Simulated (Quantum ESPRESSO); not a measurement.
TaSe2 under changes of volume

One of the cells (23.469 Å³/atom); the others are scaled copies at fixed shape and fractional positions:

```
Ta Se
1.0
     3.50985    0.00000    0.00000
    -1.75492    3.03962    0.00000
     0.00000    0.00000    6.59960
Ta Se
1 2
Direct
  0.00000 0.00000 0.00000
  0.33333 0.66667 0.24661
  0.66667 0.33333 0.75339
```

The cell is a database's computed one.

- Program: Quantum ESPRESSO 7.5
- Functional: PBEsol
- Potentials or basis: GBRV 1.5 PBEsol
- Cutoff: 762 eV
- Density cutoff: 6095 eV
- k mesh: 9 × 9 × 4
- Occupations: fermi-dirac, width 0.05 eV
- Spin: no spin polarisation

| volume (Å³/atom) | energy over the lowest point (meV/atom) | pressure (GPa) |
| --- | --- | --- |
| 22.061 | 10.20 | 4.2 |
| 22.531 | 1.59 | 1.7 |
| 23.000 | 0.00 | -0.6 |
| 23.469 | 4.73 | -2.6 |
| 23.939 | ? | ? |
| 24.408 | 30.66 | -6.1 |
| 24.878 | 50.78 | -7.6 |

Task: What does the run at 23.939 Å³/atom give?

Result: Energy over the lowest point 15.14 meV/atom; pressure -4.5 GPa.

Worked out: A Birch-Murnaghan fit of order 3 (a polynomial in V^(-2/3)) to the other rows has its minimum at 22.88 Å³/atom with B0 = V·E''(V) = 108 GPa and B' = 4.2 at fixed shape and positions, which overstates the stiffness. It gives 15.16 meV/atom at 23.939 Å³/atom, against the run's 15.14, and -dE/dV = -4.5 GPa, against -4.5.

Energies are extrapolated to zero smearing.

Caveats: this functional lacks dispersion, which binds the layers, so the pressure and a relaxed spacing across them are unreliable.

Time and hardware: 7 timed runs behind this (PBEsol single point; inputs of 3 atoms) took 23 to 28 s of wall time each (median 25 s), on 2 MPI ranks of Intel Xeon 6975P-C (Granite Rapids). Launch command: `OMP_NUM_THREADS=1 mpirun -n 2 pw.x -nk 2 -in pw.in > pw.out`. The hosts were shared with other jobs.
